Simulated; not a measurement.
CuPt: the effect of functional

CuPt:

```
CELL_PARAMETERS angstrom
1.35315 0.78124 4.21597
-1.35315 0.78124 4.21597
0.00000 -1.56249 4.21597
ATOMIC_POSITIONS crystal
Pt 0.50000 0.50000 0.50000
Cu 0.00000 0.00000 0.00000
```

The cell comes from a database or a generator and needn't be the stable form of this composition.

The cell isn't the ideal one: volume scaled by 0.98.

Alike in all runs:

```yaml
Program: an electronic-structure code
Task: single point
Potentials_or_basis: all-electron LAPW, scalar-relativistic
Cutoff: 292 eV (chosen from the basis error)
Basis_error_allowed: 0.001 eV/atom
k_mesh: 11 × 11 × 11
Occupations: fermi-dirac, width 0.05 eV
Spin: no spin polarisation
```

```csv
functional,pressure (GPa)
LDA,?
PBEsol,0.5
r2SCAN,4.2
```

**Question.** What does the run with functional LDA give?

**Answer.** Pressure -5.4 GPa.

Timing: 3 timed runs behind this (inputs of 2 atoms) took 50 to 89 s of wall time each, on one thread of Intel Xeon at 2.7 GHz. The hosts were shared, and the program was a development build.
